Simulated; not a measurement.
Runs of the program on MnGe. Symmetry: P2_13, No. 198, cubic system. Conventional cell: a = 4.725 Å, b = 4.725 Å, c = 4.725 Å, α = 90.00°, β = 90.00°, γ = 90.00°. Around Ge (site symmetry 3) lie 7 Mn at 2.41 to 2.65 Å. Around Mn (site symmetry 3) lie 7 Ge at 2.41 to 2.65 Å. The cell is a database's computed one.

```csv
task,level,cell,points for each segment of the path,gap on the mesh (eV),pressure (GPa),moment (μB),relaxed volume (Å³/atom),largest force (eV/Å)
relaxation of cell and atoms,PBEsol,relaxed,-,none,0.0,7.39,(b),0.01
relaxation of cell and atoms,LDA,relaxed,-,none,0.0,(a),12.10,-
band structure,LDA,as given,10,none,-10.3,7.22,-,0.16
single point,PBEsol,"atoms moved at random, drawn with an rms of 0.05 Å",-,none,-3.9,7.64,-,1.01
band structure,PBEsol,as given,10,none,-4.3,7.70,-,0.07
single point,PBEsol,as given,-,none,-4.3,7.70,-,0.07
```

Alike in all rows: potentials or basis built-in PAW; spin collinear, ferromagnetic start; k mesh 6 × 6 × 6; cutoff (eV) 420; smearing fermi-dirac 0.05 eV.

Question: Estimate the missing entries.

Answer: (a) 3.81; (b) 12.81.

Caveats: the PAW data sets come from PBE, with cores solved anew for the run's functional, which leaves a small shift of forces and pressure; the plane-wave basis is chosen anew once the cell has moved, so the energies of steps on either side of that aren't comparable (some runs).

A k mesh can miss the band edges, and the runs leave out spin-orbit coupling on Ge.

A gap of «none» marks a metal or a gap under the smearing width.

Wall time of the runs with 8 atoms in the input: LDA band structure, 67 s; PBEsol cell relaxation, 69 s; PBEsol band structure, 77 s; PBEsol single point (2 runs), 45 s to 3.5 min each; LDA cell relaxation, 3 min. They ran on 4 threads of Arm Neoverse V1 or Intel Xeon at 2.5 GHz (Skylake/Cascade Lake). The times give a sense of scale, and aren't a controlled comparison. The hosts were shared, and the program was a development build.
